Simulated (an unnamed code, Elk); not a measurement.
## Mn L2,3-edge absorption of MnHg

```
CELL_PARAMETERS angstrom
3.31500 0.00000 0.00000
0.00000 3.31500 0.00000
0.00000 0.00000 3.31500
ATOMIC_POSITIONS crystal
Mn 0.50000 0.50000 0.50000
Hg 0.00000 0.00000 0.00000
```

Atoms are numbered in the order listed.

The conventional cell has a = 3.315 Å, b = 3.315 Å, c = 3.315 Å, α = 90.00°, β = 90.00°, γ = 90.00°. Mn (atom 1) has 8 Hg at 2.87 Å as nearest neighbours. Hg (atom 2) has 8 Mn at 2.87 Å as nearest neighbours.

The cell is COD entry 1522376, as deposited and not checked against the literature; nothing was relaxed.

Runs of this kind can end on a higher state of the open shell or of the magnetic order, so this needn't be the ground state of the method.

These are results of DFT, PBE, all-electron APW+lo, Dirac cores, scalar-relativistic bands with second-variational spin-orbit coupling in Elk 11.2.3 with local patches, not measurements.

Numerical set-up: a Γ-centred 10×10×10 k mesh, Fermi–Dirac smearing of 0.272 eV, R·Kmax = 8 on the mean sphere radius, lmax = 10, spin-polarised from start moments Mn1 up, magnetisation along z, ending with a spin moment of 3.80 μB in the cell; the unnamed code's LAPW agrees with Elk's plain run of this crystal in finding no gap and within 0.2 μB a magnetic atom in the moment (where the two part, Elk's levels and gaps are left out); Elk's second-variational spin–orbit coupling lacks p1/2 local orbitals, so p splittings of heavy atoms come out low, by 10 to 20 %.

The Mn 2p shell is put among the bands by a local orbital, and Im ε is summed over dipole transitions between independent particles: no core hole and no many-body shifts, Lorentzian width 0.27 eV, then smoothed by a Gaussian of σ = 0.45 eV. The mean is that of the xx, yy and zz components. Energies count from the threshold (the core level to the lowest empty state), 619 eV on the Kohn–Sham scale; measured edges lie higher. Transitions from the deeper spin–orbit partner start 10.8 eV higher, and overlap the range shown. Heights depend on the basis, and the smearing of the occupations adds weight just under the threshold. Peak positions grow less certain, by 1 to 2 eV, past some 12 eV over an onset, and fine ripples come from the finite k mesh.

Where do the distinct peaks (prominence of 5 units or more within the range shown) of the orientation-averaged spectrum lie (height, with the largest as 100)?

1.6 eV (100), 12.2 eV (51).

Tabulate the spectrum, scaled to 100 at the maximum of the mean.


| E − threshold (eV) | mean | E ∥ x | E ∥ y | E ∥ z |
| --- | --- | --- | --- | --- |
| -1.5 | 4 | 4 | 4 | 4 |
| -0.9 | 8 | 8 | 8 | 8 |
| -0.2 | 21 | 21 | 21 | 20 |
| 0.4 | 50 | 49 | 49 | 51 |
| 1.0 | 86 | 84 | 84 | 89 |
| 1.6 | 100 | 102 | 102 | 97 |
| 2.3 | 82 | 83 | 83 | 81 |
| 2.9 | 55 | 53 | 53 | 58 |
| 3.5 | 36 | 35 | 35 | 37 |
| 4.2 | 26 | 26 | 26 | 26 |
| 4.8 | 19 | 19 | 19 | 19 |
| 5.4 | 16 | 16 | 16 | 16 |
| 6.0 | 15 | 15 | 15 | 15 |
| 6.7 | 14 | 14 | 14 | 14 |
| 7.3 | 13 | 13 | 13 | 13 |
| 7.9 | 12 | 12 | 12 | 12 |
| 8.5 | 12 | 12 | 12 | 12 |
| 9.2 | 12 | 12 | 12 | 12 |
| 9.8 | 13 | 13 | 13 | 13 |
| 10.4 | 19 | 20 | 20 | 18 |
| 11.1 | 32 | 33 | 33 | 31 |
| 11.7 | 47 | 46 | 46 | 47 |
| 12.3 | 51 | 52 | 52 | 50 |
| 12.9 | 42 | 43 | 43 | 40 |
| 13.6 | 30 | 29 | 29 | 31 |
| 14.2 | 21 | 20 | 20 | 22 |
| 14.8 | 16 | 16 | 16 | 17 |
| 15.4 | 14 | 14 | 14 | 14 |
| 16.1 | 13 | 13 | 13 | 13 |
| 16.7 | 12 | 12 | 12 | 13 |
| 17.3 | 13 | 13 | 13 | 13 |
| 18.0 | 15 | 15 | 15 | 15 |

Wall-clock times with 2 atoms in the input: unnamed code, 92 s, on one thread of Arm Neoverse N1 (where recorded). The times give a sense of scale. Some hosts were shared, so the times are rough. The unnamed code was a development build.
